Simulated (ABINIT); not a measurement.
A run of ABINIT 10.8.3 (patched build) is set up as follows.

File run.abi:

```
# Pseudopotentials
pp_dirpath "./"
pseudos "Cd.GGA_PBE-JTH.xml, O.GGA_PBE-JTH.xml, H.GGA_PBE-JTH.xml"

# Structure
structure "poscar:POSCAR"
natom 5

# Plane-wave basis
ecut 680.284656 eV
pawecutdg 47.0
pawxcdev 0
pawovlp -1

# k points
kptopt 1
ngkpt 8 8 6
nshiftk 1
shiftk 0.0 0.0 0.0

# Exchange and correlation
ixc 11

# Bands and occupations
nband 17
occopt 3
tsmear 0.05 eV

# SCF cycle
nstep 100
tolvrs 1.0e-9

# Output
iomode 3
prtwf 0
prteig 0
prtebands 0
enunit 2
prtden 1
prtvha 1
prtvclmb 1
prtpot 1
```

Contents of POSCAR:

```
CdH2O2
1.0
    3.8398216553      0.0000000000      0.0000000000
   -1.9199108277      3.3253830995      0.0000000000
    0.0000000000      0.0000000000      4.4413930000
Cd O H
1 2 2
Direct
    0.3333333333      0.6666666667      0.9873000000  Cd
    0.6666666667      0.3333333333      0.2118940000  O
    0.0000000000      0.0000000000      0.7861940000  O
    0.6666666667      0.3333333333      0.4318850000  H
    0.0000000000      0.0000000000      0.0080770000  H
```

Potentials or basis: JTH PAW PBE v2.0.

Run with:

```sh
$ abinit run.abi > log 2>&1
```

(1) Estimate the largest force.

(2) What does it give for the band gap on the k mesh?

(3) Estimate the pressure.

Answers

(1) 0.273 eV/Å.

(2) 1.23 eV, indirect (least direct gap 1.76 eV).

(3) -1.5 GPa.

Caveat: the atomic spheres overlap.

Timing: the PBE single point behind this (5 atoms in its input) needed 1.7 min of wall time on one thread of Arm Neoverse V2. The host was shared with other jobs, which can slow a run.
